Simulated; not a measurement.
# Compressing AlPd: a fit and a missing row

AlPd, Pm-3m, a = 3.077 Å. The structure is a Materials Project entry; whether it is the stable form wasn't checked. The program: PBE, PAW, 420 eV, Γ-centred 14×14×14 mesh on 2 atoms, Gaussian smearing 0.10 eV; no spin polarisation. Symmetry fixes shape and atoms, so the cell is only scaled; pressure is positive in compression.

```tsv
V (Å³/atom)	P (GPa)
12.813	26.55
13.250	?
13.687	11.00
14.123	5.01
14.560	-0.04
14.997	-4.29
15.434	-7.87
16.016	-11.75
```

Take V0 = 14.560 Å³/atom, count pressures from its P0 = -0.04 GPa, fit the third-order Birch–Murnaghan form to the other rows, and predict the missing pressure.

With the Eulerian strain f = ½[(V0/V)^(2/3) − 1] and y = (P − P0)/[3f(1 + 2f)^(5/2)], the form is the line y = B0 + 1.5 B0 (B0′ − 4) f. Rows (f, y): 0.04447, 161.1; 0.02104, 157.8; 0.01026, 155.9; -0.00976, 152.5; -0.01906, 150.9; -0.03078, 148.6. Means f = 0.002695, y = 154.47; Σ(Δf)² = 0.003888, ΣΔfΔy = 0.6476; the slope is their ratio. y = 154.0 + 166.6 f GPa, so B0 = 154.0 GPa and B0′ = 4 + 2 × (166.6)/(3 × 154.0) = 4.72. At V = 13.250, f = 0.03244, y = 159.40 and P = 18.11 GPa. The run gave 18.11 GPa, the same to the digits shown.

Wall-clock times with 2 atoms in the input, where recorded: PBE single point (7 runs), 1.7 to 2.9 s each; PBE cell relaxation, 10 s. They ran on one thread of Arm Neoverse V2. The times give a sense of scale, and aren't a controlled comparison. The hosts were shared, and the program was a development build.
